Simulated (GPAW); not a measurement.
Here is a GPAW 26.7.0 calculation.

Contents of run.py:

```python
from ase import Atoms
from ase.eos import EquationOfState
from ase.io import Trajectory
from ase.units import GPa
from gpaw import GPAW, PW, setup_paths

setup_paths.insert(0, '.')

atoms = Atoms(['Ta', 'Ru'],
              cell=[[3.053, 0.0, 0.0],
                    [0.0, 3.053, 0.0],
                    [0.0, 0.0, 3.389]],
              scaled_positions=[[0.5, 0.5, 0.5],
                                [0.0, 0.0, 0.0]],
              pbc=True)

traj = Trajectory('eos.traj', 'w')
volumes, energies = [], []
for x in [0.94, 0.96, 0.98, 1.0, 1.02, 1.04, 1.06]:
    a = atoms.copy()
    a.set_cell(atoms.cell * x**(1 / 3), scale_atoms=True)
    calc = GPAW(mode=PW(600),
                xc='PBEsol',
                kpts={'size': (9, 9, 8), 'gamma': True},
                occupations={'name': 'fermi-dirac', 'width': 0.05},
                nbands=28,
                convergence={'density': 1e-05, 'energy': 1e-05},
                maxiter=150,
                txt=f'eos-{x:.2f}.txt')
    a.calc = calc
    energies.append(a.get_potential_energy(force_consistent=True))
    volumes.append(a.get_volume())
    p = -a.get_stress()[:3].mean() / GPa
    calc.write(f'eos-{x:.2f}.gpw')
    traj.write(a)
    print(f'{x:.2f} {volumes[-1]:10.4f} A^3 {energies[-1]:14.6f} eV {p:9.3f} GPa', flush=True)

v0, e0, B = EquationOfState(volumes, energies, eos='birchmurnaghan').fit()
print(f'V0 = {v0:.4f} A^3, E0 = {e0:.6f} eV, B0 = {B / GPa:.2f} GPa')
```

Potentials or basis: PAW data sets generated in the run's folder for this functional, pw.

Launch:

```sh
$ gpaw-setup -f PBEsol Ru Ta
$ OMP_NUM_THREADS=1 python run.py
```

**Question.** Estimate the bulk modulus at fixed shape and positions.

**Answer.** 272 GPa.

**Question.** Estimate the equilibrium volume.

**Answer.** 15.51 Å³/atom.

**Question.** Estimate the pressure derivative of the bulk modulus.

**Answer.** 4.3.

Energy against volume, from the lowest point:
```
volume (Å³/atom)  energy (meV/atom)
          14.846              25.60
          15.162               6.66
          15.478               0.00
          15.794               4.38
          16.110              18.65
          16.426              41.81
          16.742              72.95
```

Caveat: the cell was scaled at fixed shape and fractional positions, which overstates the stiffness of a crystal with free parameters, most of all of layers and chains. The run has no spin-orbit coupling, so splittings on Ta are missing.

Cost: the PBEsol equation of state behind this (2 atoms in its input) needed 4.1 min on one thread of Arm Neoverse V2. The host was shared, so the time is rough.
